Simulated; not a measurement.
The system is Sr.

```
Sr
1.0
    -2.43500    2.43500    2.43500
     2.43500   -2.43500    2.43500
     2.43500    2.43500   -2.43500
Sr
1
Direct
  0.00000 0.00000 0.00000
```

This isn't the form of Sr at room conditions, which is fcc.

Base run:

```yaml
Program: an electronic-structure code
Functional: LDA
Potentials_or_basis: all-electron LAPW, scalar-relativistic
Cutoff: 81 eV (chosen from the basis error)
Basis_error_allowed: 0.0005 eV/atom
k_mesh: 8 × 8 × 8
Occupations: methfessel-paxton, width 0.15 eV
Spin: collinear spin, ferromagnetic start
Starting_moments: "[0.5] μB"
```

Its results: pressure -2.0 GPa; net moment 0.00 μB per cell.

Question: The run is repeated on the same cell with these changes: functional from LDA to r2SCAN; occupations from methfessel-paxton, width 0.15 eV to fermi-dirac, width 0.15 eV. What comes out?

Answer: Pressure -0.3 GPa; net moment 0.00 μB per cell.

Caveats: the cell was measured hot, at 901 K; the starting moments weren't kept.

Wall times: LDA band structure, 7.1 s; r2SCAN band structure, 12 s. They ran on one thread of Arm Neoverse V1. The times give a sense of scale, and aren't a controlled comparison. The hosts were shared, so the times are rough. The program was a development build.
